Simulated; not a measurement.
input.yaml

```yaml
crystal:
  lattice:
    - [4.73, 0.0, 0.0]
    - [-2.365, 4.0963001599, 0.0]
    - [0.0, 0.0, 7.68]
  atoms:
    - { symbol: Ca, position: [0.0, 0.0, 0.0] }
    - { symbol: Mg, position: [0.3333333333, 0.6666666667, 0.6299] }
    - { symbol: Mg, position: [0.6666666667, 0.3333333333, 0.3701] }
    - { symbol: Bi, position: [0.3333333333, 0.6666666667, 0.2422] }
    - { symbol: Bi, position: [0.6666666667, 0.3333333333, 0.7578] }
basis:
  ecutwfc: 420
kpoints:
  mp_grid: { grid: [9, 9, 6] }
hamiltonian:
  xc: pbe
scf:
  occupations: { method: gaussian, width: 0.02 }
output:
  forces: true
  stress: true
  eigenvalues: true
  populations: true
```

Launched with
```bash
dft run input.yaml --threads 1 --pin off --max-ram 2560MiB --backend cpu --events-out ev --progress --plain --runs-dir out
```

Theory: DFT PBE, scalar-relativistic, plane waves, PAW.

Part of what the program printed, abridged:

```
Pseudopotentials: kind: paw
Pseudopotential: Ca, paw, valence charge 10, recommended cutoff 420 eV (normal)
Pseudopotential: Mg, paw, valence charge 10, recommended cutoff 420 eV (normal)
Pseudopotential: Bi, paw, valence charge 15, recommended cutoff 420 eV (normal)
Functional definition: PBE
Crystal: 5 atoms, lattice volume = 148.804 Å³
Basis set: ecut = 420 eV, 2875 PW (Γ), exchange–correlation on 64×64×108 points (8 copies of the dense FFT grid, shifted against one another)
Bands: 36, of which v1, the nominal top of the filled ones, is band 30 counted from 1 (29 counted from 0)
Symmetry: 12 space group operations
Space group: P-3m1 (ITA 164), of the structure as read, at distance tolerance 5.3e-5 Å
k-points: 62 of 486
Initial density: superposition of atomic densities (neutral atoms: chi_scale 0, normalization atom), corrected by the library's trained network
Initial wavefunctions: pseudopotential atomic-orbital guess
Functional: x = pbe(κ = 0.804, μ = 0.21951497), c = pbe(β = 0.06672455)
SCF iter   1: F=—  HF=-30460.323786 eV  |F-HF|=—  |Δ(HF+E_count)|=         —  Δρ=2.05e-3  dr2=1.39e-2  ethr=1.77e-3  ⟨swp⟩=10.2  Hψ=12321  notcnv=0
SCF iter   2: F=—  HF=-30460.323096 eV  |F-HF|=—  |Δ(HF+E_count)|=   6.90e-4  Δρ=1.29e-3  dr2=5.10e-3  ethr=2.32e-5  ⟨swp⟩=2.6  Hψ=3420  notcnv=0  defer=98
SCF iter   3: F=—  HF=-30460.322654 eV  |F-HF|=—  |Δ(HF+E_count)|=   4.42e-4  Δρ=4.51e-4  dr2=1.12e-3  ethr=8.49e-6  ⟨swp⟩=2.0  Hψ=2885  notcnv=0  defer=98
SCF iter   4: F=—  HF=-30460.322557 eV  |F-HF|=—  |Δ(HF+E_count)|=   9.73e-5  Δρ=1.68e-4  dr2=1.12e-4  ethr=1.87e-6  ⟨swp⟩=2.0  Hψ=2660  notcnv=0  defer=98
SCF iter   5: F=—  HF=-30460.322568 eV  |F-HF|=—  |Δ(HF+E_count)|=   1.13e-5  Δρ=4.30e-5  dr2=5.97e-6  ethr=1.87e-7  ⟨swp⟩=2.0  Hψ=3434  notcnv=0  defer=98
SCF iter   6: F=—  HF=-30460.322545 eV  |F-HF|=—  |Δ(HF+E_count)|=   2.27e-5  Δρ=1.25e-5  dr2=6.20e-7  ethr=9.94e-9  ⟨swp⟩=2.0  Hψ=3436  notcnv=0  defer=99
SCF iter   7: F=-30460.322546 eV  HF=-30460.322546 eV  |F-HF|=2.71e-8  |Δ(HF+E_count)|=   3.33e-7  Δρ=4.84e-6  dr2=6.37e-8  ethr=1.67e-10  ⟨swp⟩=10.1  Hψ=10767  notcnv=0
SCF 1 converged in 7 iterations: F = -30460.322546 eV  dr2 = 6.37e-8
SCF converged after 7 iterations
Free energy (F): -30460.322546 eV
Harris-Foulkes:  -30460.322546 eV  (|F-HF|=2.71e-8)
Internal energy: -30460.322546 eV  (E = F + TS)
E sigma→0 (E₀):  -30460.322546 eV
Fermi energy:    8.005940 eV
--- Per-component energies (eV) ---
  E_band       = -1087.936565
  E_kinetic    = 1038.062710
  E_local      = -7393.135417  (includes V_loc(G=0)·N_el)
  E_nonlocal   = 1368.829535
  E_hartree    = 2563.393383
  E_xc         = -496.841958
  E_vxc        = -533.980387  (∫ρ·V_xc dr)
  E_paw        = -22771.321408  (= ΣΔE_a)
  E_vpaw       = -694.505604  (= ΣTr[D̂ρ^β])
  E_aug_tail   = -0.000893  (compensation charges beyond the density's cutoff)
  E_ewald      = -4769.308498
  E_smearing   =  0.000000  (= −TS)
--- Forces (eV/Å), atoms counted from 1 ---
  atom   1  Ca     0.00000000     0.00000000     0.00000000
  atom   2  Mg     0.00000000     0.00000000    -0.05198830
  atom   3  Mg     0.00000000     0.00000000     0.05198830
  atom   4  Bi     0.00000000     0.00000000    -0.15078997
  atom   5  Bi     0.00000000     0.00000000     0.15078997
--- Stress (GPa, compression-positive) ---
        1.454942       0.000000       0.000000
        0.000000       1.454942       0.000000
        0.000000       0.000000       1.098321
  P = ⅓ Tr σ = 1.3361 GPa (13.361 kbar)
--- Band table (eV; the first three rows and the last of 62) ---
  k-point 0: bands = ["-68.6144", "-68.6138", "-35.3706", "-35.3706", "-35.3684", "-35.3671", "-35.3671", "-35.3647", "-33.9315", "-14.9569", "-14.9569", "-14.9529", "-14.3020", "-14.3020", "-14.2831", "-14.2786", "-14.2740", "-14.2740", "-14.2644", "-14.2644", "-14.2589", "-14.2589", "-3.3999", "-2.6999", "3.3980", "6.5183", "6.5183", "7.6183", "7.6183", "7.7233", "8.2886", "8.6482", "9.8380", "10.0476", "10.0476", "10.5987"]
  k-point 1: bands = ["-68.6144", "-68.6138", "-35.3706", "-35.3706", "-35.3684", "-35.3671", "-35.3671", "-35.3647", "-33.9315", "-14.9569", "-14.9569", "-14.9529", "-14.3015", "-14.3015", "-14.2830", "-14.2787", "-14.2743", "-14.2743", "-14.2644", "-14.2644", "-14.2591", "-14.2591", "-3.3608", "-2.7565", "3.5616", "6.5671", "6.5671", "6.8696", "7.5160", "7.5160", "8.6582", "8.9968", "10.0213", "10.0213", "10.0566", "10.7112"]
  k-point 2: bands = ["-68.6144", "-68.6138", "-35.3706", "-35.3706", "-35.3684", "-35.3671", "-35.3671", "-35.3647", "-33.9315", "-14.9569", "-14.9569", "-14.9529", "-14.3004", "-14.3004", "-14.2829", "-14.2789", "-14.2750", "-14.2750", "-14.2643", "-14.2643", "-14.2595", "-14.2595", "-3.2500", "-2.9013", "4.0101", "5.8635", "6.7024", "6.7024", "7.2842", "7.2842", "8.7367", "9.3257", "9.9491", "9.9491", "10.7759", "11.0775"]
  k-point 61: bands = ["-68.6141", "-68.6141", "-35.3711", "-35.3704", "-35.3704", "-35.3667", "-35.3651", "-35.3651", "-33.9308", "-14.9664", "-14.9576", "-14.9576", "-14.2984", "-14.2908", "-14.2908", "-14.2784", "-14.2784", "-14.2747", "-14.2622", "-14.2606", "-14.2571", "-14.2571", "-2.5842", "-2.5842", "3.8223", "3.8223", "4.8148", "4.9209", "6.4503", "6.4503", "9.3834", "9.3834", "10.5094", "10.7710", "11.2746", "11.2746"]
--- Löwdin populations: 5 sites ---
  site symbol q [e]
     0     Ca      8.4388
     1     Mg      8.7133
     2     Mg      8.7133
     3     Bi     16.7505
     4     Bi     16.7505
  spilling = 0.010561 (of n_electrons = 60.000000)
```

Self-consistency was reached.

Time: 20 s on 1 thread of Arm Neoverse V2, with other jobs on the host, peak memory 0.51 GiB.

Spin–orbit coupling is left out, which can shift energies with elements as heavy as these.